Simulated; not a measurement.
**Polymorphs of SrSi6**

These are results of an electronic-structure code, DFT PBE, scalar-relativistic, plane waves, PAW, not measurements. All cells share a 420 eV cutoff and Γ-centred k meshes spaced at most 0.3 Å⁻¹ (0.19 for metals, 2π included).

All energies are static (0 K, no zero-point motion). Larger cells and other orderings weren't all tried, so the list isn't exhaustive. The k mesh leaves about 4 meV/atom of noise in metals. No run is spin-polarised.

```tsv
#	started from	space group	atoms	V (Å³/atom)	ΔE (meV/atom)	gap on mesh (eV)
1	database cell	Cmcm (No. 63)	14	19.4	0	0.00
2	sites of a reported CaB6 cell	Pm-3m (No. 221)	7	28.1	698	0.00
```

The lowest structure: Space group Cmcm (No. 63), orthorhombic, a = 4.478 Å, b = 10.316 Å, c = 11.767 Å. Sr has 18 Si at 3.18–3.54 Å; around Si on Wyckoff site f (4 atoms of the primitive cell) lie 4 Si at 2.42–2.45 Å; around Si on Wyckoff site f (4 atoms of the primitive cell) lie 4 Si at 2.39–2.43 Å; around Si on Wyckoff site f (4 atoms of the primitive cell) lie 4 Si at 2.39–2.45 Å. Its energy against the elements is -0.09 eV/atom. Formation energies are uncorrected and refer to the lowest elemental structures computed at the same level.

```
Sr Si
1.0
     2.23884   -5.15825    0.00000
     2.23884    5.15825    0.00000
     0.00000    0.00000   11.76674
Sr Si
2 12
Direct
  0.27374 0.72626 0.25000
  0.72626 0.27374 0.75000
  0.97762 0.02238 0.10073
  0.02238 0.97762 0.89927
  0.75351 0.24649 0.46196
  0.24649 0.75351 0.53804
  0.24649 0.75351 0.96196
  0.75351 0.24649 0.03804
  0.44139 0.55861 0.64788
  0.55861 0.44139 0.35212
  0.55861 0.44139 0.14788
  0.44139 0.55861 0.85212
  0.97762 0.02238 0.39927
  0.02238 0.97762 0.60073
```

The second: Space group Pm-3m (No. 221), cubic, a = 5.817 Å. Sr is coordinated by 24 Si at 4.27 Å; Si has 1 Si at 2.30 Å and 4 Si at 2.48 Å.

Cost: 6 of the runs behind this took 1.4 s to 6.2 min of wall time each (median 12 s), on one thread of Arm Neoverse N1 or Arm Neoverse V1 (where recorded). Launch command of the longest: `dft run input.yaml --threads 1 --pin off --max-ram 2560MiB --backend cpu --events-out ev --progress --plain --runs-dir out`. Some hosts were shared, and the program was a development build.
